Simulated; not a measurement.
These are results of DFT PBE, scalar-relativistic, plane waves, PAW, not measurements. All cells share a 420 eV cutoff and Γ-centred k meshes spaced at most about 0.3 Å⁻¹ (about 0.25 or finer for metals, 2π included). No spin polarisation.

Temperature and zero-point effects are left out.

Task: Order these relaxed structures of Li3P by energy, lowest first, with the energy over the lowest of them.
A.

Space group Pm-3m (No. 221). a = 3.831 Å, b = 3.831 Å, c = 3.831 Å, α = 90.00°, β = 90.00°, γ = 90.00°
```tsv
atom	site	symmetry	x	y	z
Li	3c	4/mm.m	0.0000	0.5000	0.5000
P	1a	m-3m	0.0000	0.0000	0.0000
```

B.

Space group Cmcm (No. 63). a = 16.120 Å, b = 9.147 Å, c = 9.214 Å, α = 90.00°, β = 90.00°, γ = 90.00°
```
atom  site  symmetry       x       y       z
  Li    4a     2/m.. 0.0000  0.0000  0.0000
  Li    8g       ..m  0.1331  0.0055  0.7500
  Li    8g       ..m  0.4035  0.1931  0.7500
  Li    8e       2.. 0.2178  0.5000  0.5000
  Li    8g       ..m  0.2245  0.7082  0.2500
   P    4c       m2m  0.0000  0.8969  0.7500
   P    8g       ..m  0.2218  0.4485  0.2500
```

C.

Space group P-62c (No. 190). a = 5.585 Å, b = 5.585 Å, c = 6.457 Å, α = 90.00°, β = 90.00°, γ = 120.00°
```csv
atom,site,symmetry,x,y,z
Li,6g,.2.,0.0000,0.3748,0.0000
P,2c,-6..,0.3333,0.6667,0.2500
```

Result: C (0 meV/atom), B (13 meV/atom), A (52 meV/atom). Forms: C P-62c; B Cmcm; A Cu3Au (L1_2) type, Pm-3m. Counting Li atoms around P (those within 1.25 times the shortest such distance or 1.15 times the sum of covalent radii): C has P 6; B has P 6; A has P 12. All come from invented guesses. Shaken at random and relaxed again, B came back. Shaken at random and relaxed again, C falls into a cell with space group C2 (No. 5), 129 meV/atom lower, so it is a saddle point or a shallow minimum. The lowest form computed isn't among them: it has the Na3As type, space group P6_3/mmc (No. 194), 14.6 Å³/atom, is reached from a Materials Project cell and lies 240 meV/atom below the best shown.

The k mesh leaves some 4 meV/atom of noise in the energy of each metallic cell. Cells without such a test can be saddle points. Some structure types and database cells were kept out of the candidates from the start, so a known form may be missing.
